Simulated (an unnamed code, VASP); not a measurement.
# Cross-check of ZnS between VASP and the unnamed code, part 2 of 2

One calculation is typed for both programs; each brings its own data sets. How far apart do they land? The cell is taken from a series of runs on this material, whose earlier steps may have relaxed, scaled, displaced or heated it; both programs get it as it stands.

VASP 6.6.1 and the unnamed code.

So far: The structure; VASP: zone-centre phonons, LDA.

## Step 3: unnamed code: zone-centre phonons, LDA

Level of this step: the unnamed code beside VASP: Kohn-Sham DFT, plane waves, LDA (unnamed code).

The unnamed code runs on its PAW soft_1 files.

The same cell, functional (in two slightly different forms) and mesh now go to the unnamed code, which takes its cutoff from its data sets.

The input, input.yaml:

```yaml
crystal:
  lattice:
    - [0.0, 2.542423463, 2.7744947058]
    - [2.542423463, 0.0, 2.7744947058]
    - [2.542423463, 2.542423463, 0.0]
  atoms:
    - { symbol: S, position: [0.0, 0.0, 0.0] }
    - { symbol: Zn, position: [0.75, 0.75, 0.75] }
kpoints:
  mp_grid: { grid: [12, 12, 12] }
hamiltonian:
  xc: lda
  pseudopotentials: { kind: paw, paw: { folder: soft_1 }, xc_functional: pbe }
scf:
  occupations: { method: fixed }
output:
  eigenvalues: true
phonons:
  method: dfpt
  dielectric: true
  rigid_motions: translations
```

Command:

```bash
dft run input.yaml --threads 4 --pin off --max-ram 10240MiB --backend cpu --events-out ev --progress --plain --runs-dir out
```

Numbers of over 12 decimals in the logs are rounded to 6 here.

Log:

```text
Engine: dft, aarch64-unknown-linux-gnu
Pseudopotentials: kind: paw
Pseudopotential: S, paw, valence charge 6, recommended cutoff 420 eV (normal), soft_1/S.paw
Pseudopotential: Zn, paw, valence charge 12, recommended cutoff 420 eV (normal), soft_1/Zn.paw
Functional definition: SPW92
  exchange = slater_x
  correlation = pw_c
Crystal: 2 atoms, lattice volume = 35.868 Å³
Basis set: ecut = 420 eV, 717 PW (Γ), exchange–correlation on 54×54×54 points (8 copies of the dense FFT grid, shifted against one another)
Bands: 13, of which v1, the nominal top of the filled ones, is band 9 counted from 1 (8 counted from 0)
Symmetry: 8 space group operations
k-points: 868 of 1728 (irreducible under 1 space group operation, time reversal used)
Non-local potential: S, projectors of the file, l = 0: 2, l = 1: 2, l = 2: 1
Non-local potential: Zn, projectors of the file, l = 0: 2, l = 1: 2, l = 2: 3, l = 3: 1
PAW form: soft (Blöchl's): semilocal exchange-correlation on the pseudo side does not see the compensation charge
PAW frozen core: S, regenerated for the run's functional, and the local potential with it (the file was generated under x = pbe(κ = 0.804, μ = 0.219515), c = pbe(β = 0.066725))
PAW frozen core: Zn, regenerated for the run's functional, and the local potential with it (the file was generated under x = pbe(κ = 0.804, μ = 0.219515), c = pbe(β = 0.066725))
PAW one-centre angular grid: S, 110 points (default); XC on 64 Gauss nodes
PAW one-centre angular grid: Zn, 590 points (default); XC on 64 Gauss nodes
Initial density: superposition of atomic densities (chi_scale 0.1, normalization cell, long waves kept (reshape's long-wave potential 0.00 eV rms))
Initial wavefunctions: pseudopotential atomic-orbital guess
Functional: x = slater, c = lda
SCF iter   1: F=—  HF=-4117.508418 eV  |F-HF|=—  |Δ(HF+E_count)|=         —  Δρ=3.84e-2  dr2=3.42e-1  ethr=3.10e-3  ⟨swp⟩=5.1  Hψ=67810  notcnv=0  defer=1723
preconditioner: auto → none  [insulator: Δε(μ)=2.394 eV  Ē_g=12.938 eV  n_scr=10 (ndim 8)  ℏωp=26.3 eV  f_vac=0.000  ε∞_Penn≈5.1]
SCF iter   2: F=—  HF=-4117.417007 eV  |F-HF|=—  |Δ(HF+E_count)|=   9.14e-2  Δρ=1.48e-2  dr2=3.97e-2  ethr=1.90e-3  ⟨swp⟩=2.9  Hψ=26782  notcnv=0  defer=1734
SCF iter   3: F=—  HF=-4117.407165 eV  |F-HF|=—  |Δ(HF+E_count)|=   9.84e-3  Δρ=9.94e-3  dr2=1.73e-2  ethr=2.21e-4  ⟨swp⟩=2.0  Hψ=19964  notcnv=0  defer=1736
SCF iter   4: F=—  HF=-4117.402232 eV  |F-HF|=—  |Δ(HF+E_count)|=   4.93e-3  Δρ=2.50e-3  dr2=1.41e-3  ethr=9.61e-5  ⟨swp⟩=2.0  Hψ=26908  notcnv=0  defer=1736
SCF iter   5: F=—  HF=-4117.402022 eV  |F-HF|=—  |Δ(HF+E_count)|=   2.10e-4  Δρ=6.34e-4  dr2=8.19e-5  ethr=7.86e-6  ⟨swp⟩=2.0  Hψ=19515  notcnv=0  defer=1736
SCF iter   6: F=—  HF=-4117.402032 eV  |F-HF|=—  |Δ(HF+E_count)|=   1.03e-5  Δρ=1.58e-4  dr2=4.03e-6  ethr=4.55e-7  ⟨swp⟩=2.3  Hψ=18853  notcnv=0  defer=10
SCF iter   7: F=—  HF=-4117.402031 eV  |F-HF|=—  |Δ(HF+E_count)|=   1.23e-6  Δρ=2.56e-5  dr2=1.05e-7  ethr=2.24e-8  ⟨swp⟩=2.0  Hψ=17273  notcnv=0  defer=2
SCF iter   8: F=—  HF=-4117.402031 eV  |F-HF|=—  |Δ(HF+E_count)|=   2.74e-8  Δρ=2.86e-6  dr2=1.40e-9  ethr=5.83e-10  ⟨swp⟩=2.1  Hψ=18471  notcnv=0
SCF iter   9: F=-4117.402031 eV  HF=-4117.402031 eV  |F-HF|=1.08e-10  |Δ(HF+E_count)|=   1.30e-9  Δρ=5.19e-7  dr2=4.52e-11  ethr=1.00e-12  ⟨swp⟩=8.9  Hψ=80500  notcnv=0
SCF 1 converged in 9 iterations: F = -4117.402031 eV  dr2 = 4.52e-11
  greatest PAW one-centre occupation: 0.983 electrons in one spin orbital (limit 2), on the Zn atom at site 1 (counted from 0), in its partial waves of l = 2
NSCF: frozen V_eff on 3 k-points
DFPT response loops at Γ: preconditioner auto → none (the input reference at scf.mixing.eps_inf says where Resta's filter doesn't serve); β = 0.50; Broyden in place of MSR1
── the response to a field inside a basis, on 12×12×12 k-points: an SCF that follows is theirs, and a resumed run solves both again ──
Bands: 10, of which v1, the nominal top of the filled ones, is band 9 counted from 1 (8 counted from 0)
k-points: 468 of 1728 (irreducible under 2 space group operations, time reversal used)
Initial density: handed on by an earlier stage of this run
Initial wavefunctions: pseudopotential atomic-orbital guess (no wavefunctions were taken with the density)
Eigensolver: Dense (468 Hₖ)
SCF iter   1: F=—  HF=-4117.402443 eV  |F-HF|=—  |Δ(HF+E_count)|=         —  Δρ=2.59e-4  dr2=5.23e-6  ethr=1.00e-1
preconditioner: auto → none  [insulator: Δε(μ)=2.294 eV  Ē_g=10.224 eV  n_scr=10 (ndim 8)  ℏωp=26.3 eV  f_vac=0.007  ε∞_Penn≈7.6]
SCF iter   2: F=—  HF=-4117.402443 eV  |F-HF|=—  |Δ(HF+E_count)|=   5.15e-8  Δρ=2.18e-4  dr2=6.40e-6  ethr=2.91e-8
SCF iter   3: F=—  HF=-4117.402446 eV  |F-HF|=—  |Δ(HF+E_count)|=   3.94e-6  Δρ=2.03e-4  dr2=8.55e-6  ethr=2.91e-8
SCF iter   4: F=-4117.402442 eV  HF=-4117.402442 eV  |F-HF|=1.07e-9  |Δ(HF+E_count)|=   3.99e-6  Δρ=7.29e-6  dr2=6.52e-9  ethr=2.91e-8
SCF 1 converged in 4 iterations: F = -4117.402442 eV  dr2 = 6.52e-9
DFPT response loops at Γ: mixed as the last ones told, above
SCF converged after 9 iterations
Free energy (F): -4117.402031 eV
Harris-Foulkes:  -4117.402031 eV  (|F-HF|=1.08e-10)
Internal energy: -4117.402031 eV  (E = F + TS)
E sigma→0 (E₀):  -4117.402031 eV
Fermi energy:    6.915185 eV
--- Per-component energies (eV) ---
  E_band       = 15.021742
  E_kinetic    = 257.013838
  E_local      = -2207.750985  (includes V_loc(G=0)·N_el)
  E_nonlocal   = 857.355729
  E_hartree    = 838.517197
  E_xc         = -167.350205
  E_vxc        = -136.368754  (∫ρ·V_xc dr)
  E_paw        = -2401.882979  (= ΣΔE_a)
  E_vpaw       = -432.261849  (= ΣTr[D̂ρ^β])
  E_aug_tail   = -0.000271  (compensation charges beyond the density's cutoff)
  E_ewald      = -1295.014697
  E_core_change = 1.710341  (= ΣΔE_core)
  E_smearing   = -0.000000  (= −TS)
  E_closure    = 0.000000  (closes the sum)
  Σ components = -4117.402031   (vs F -4117.402031, Δ=0.00e0)
--- Band table (eV; the first three rows and the last of 868) ---
  k-point 0: bands = [... 5 lower, 0.5000, 6.5118, 6.9152, 6.9152, 9.0392, 12.9606, 12.9951, 12.9951]
  k-point 1: bands = [... 5 lower, 0.4971, 6.0782, 6.6085, 6.8454, 9.5279, 12.8521, 13.1421, 13.1546]
  k-point 2: bands = [... 5 lower, 0.4906, 4.9151, 6.3252, 6.6670, 10.1377, 12.8623, 13.5037, 13.5142]
  k-point 867: bands = [... 5 lower, 0.6770, 0.8606, 5.4895, 6.0590, 9.9100, 13.2699, 13.9236, 15.7822]
--- Phonons (Γ-DFPT): 4 representative perturbations + reference, on 868 of 1728 k-points (Σ response iterations 12) ---
  k mesh reduced under 1 symmetry operation, with k and −k counted as one. Each operation leaves every solved perturbation unchanged. A smaller set is not considered because the run solves the response to a homogeneous field
  ASR residual: 4.441e-4 → 0.000e0 eV/Å²; symmetrization residual: 2.132e-6 eV/Å²
  ASR residual per site (eV/Å²): 3.50e-5 4.44e-4
  Γ frequencies (cm⁻¹): 0.00 0.00 0.00 299.78 299.78 316.91
  ε∞ (high-frequency dielectric tensor):
        6.102674    -0.000000    -0.000000
       -0.000000     6.102674    -0.000000
       -0.000000    -0.000000     6.498422
  ε⁰ (static dielectric tensor: ions relaxed, cell fixed):
        8.385549    -0.000000    -0.000000
       -0.000000     8.385549     0.000000
       -0.000000     0.000000     9.054127
  ε⁰ − ε∞ (ionic part):
        2.282875    -0.000000    -0.000000
       -0.000000     2.282875     0.000000
       -0.000000     0.000000     2.555705
  softest optical mode at Γ: 299.78 cm⁻¹; the repairs (sum rule, projections) moved no ω² at Γ by more than (1.40 cm⁻¹)²
  Born effective charges Z* (e; rows j = field, columns β = displacement):
    site 0:
        -1.79361    0.00000    0.00000
         0.00000   -1.79361    0.00000
         0.00000    0.00000   -2.00617
    site 1:
         1.79361   -0.00000   -0.00000
        -0.00000    1.79361   -0.00000
        -0.00000   -0.00000    2.00617
  Z* charge neutrality: 5.520e-4 e pre-enforcement
  solved inside a basis spanned on kpoints, on 12×12×12 k-points, its susceptibility summed on 16×16×16: ε∞ is read to err by 1.7e-2, Z* by 1.3e-2 e (field_mesh: kpoints solves on kpoints); Z* is corrected for what the basis lacks
  optical modes at Γ without the LO–TO term, one row a degenerate level:
      ω (cm⁻¹)  modes    IR ((D/Å)²/amu)
        299.78      2             6.9005
        316.91      1             4.3164
  optical modes at Γ + LO–TO along q̂ = [1.0000, 0.0000, 0.0000]:
      ω (cm⁻¹)  modes    IR ((D/Å)²/amu)
        299.78      1             3.4502
        316.91      1             4.3164
        351.41      1             3.4502
  optical modes at Γ + LO–TO along q̂ = [0.0000, 1.0000, 0.0000]:
      ω (cm⁻¹)  modes    IR ((D/Å)²/amu)
        299.78      1             3.4502
        316.91      1             4.3164
        351.41      1             3.4502
  optical modes at Γ + LO–TO along q̂ = [0.0000, 0.0000, 1.0000]:
      ω (cm⁻¹)  modes    IR ((D/Å)²/amu)
        299.78      2             6.9005
        374.07      1             4.3164
```

Run time: 91 s. Hardware: 4 threads of Arm Neoverse V2, shared host; peak memory 1.7 GiB.

In the SCF lines HF is the Harris–Foulkes energy and dr2 the Hartree energy of the density residual, in eV; the loop may stop once dr2 is under the threshold and the program's other checks hold. Hψ counts applications of the Hamiltonian.

## Step 4: Differences

Known differences besides the potentials themselves: fixed occupations in the unnamed code, narrow Gaussian smearing in VASP; VASP's response is taken on the typed mesh, the unnamed code refines its own for the field response alone; the cutoff is 420 eV in the unnamed code and 500 eV in VASP; VASP's log shows a relativistic correction to its local exchange, the unnamed code's none. Total energies have different zeros and are not compared.

The two programs side by side:

```
                                     quantity  unnamed  VASP  difference
                                        ε∞ xx    6.10   6.05     +0.81 %
                                        ε∞ yy    6.10   6.05     +0.81 %
                                        ε∞ zz    6.50   6.43     +1.01 %
 Born charge of S1 (mean of the diagonal) (e)   -1.86  -1.88       +0.01
Born charge of Zn2 (mean of the diagonal) (e)    1.86   1.88       -0.01
                   optical mode 1 to 2 (cm⁻¹)   299.8  300.7     -0.30 %
                        optical mode 3 (cm⁻¹)   316.9  318.1     -0.37 %
```

Modes are paired by rising frequency, not by their patterns, so a pair may set unlike modes beside each other; they are those without the splitting of longitudinal modes.

## Step 5: Outcome

```
r.m.s. difference of the optical zone-centre modes, each program's sorted by frequency (zone-centre phonons, LDA) : 0.99 cm⁻¹
difference in ε∞ zz (zone-centre phonons, LDA)                                                                    : +1.0 %
```

What this shows: The r.m.s. difference of the optical zone-centre modes, each program's sorted by frequency is 0.99 cm⁻¹ (zone-centre phonons, LDA). Among the rows given in per cent, the largest difference of the zone-centre phonons, LDA pair is in ε∞ zz, +1.0 %. How closely two codes agree says nothing of how well the functional describes the real material.

[Lines on the potential files, build, host, timing and source positions are cut from VASP's logs without a mark.]

[Logs are printed without paths, hosts, clocks, repeated set-up lines and the standing remarks that a program may print on its own settings, such as how far it seeks lower states.]

[Hosts, paths, dates, database ids (printed as entryN), source tags and the programs' standing remarks are cut or masked in the printed files.]

[VASP runs that did not converge can be left out without a line of their own.]
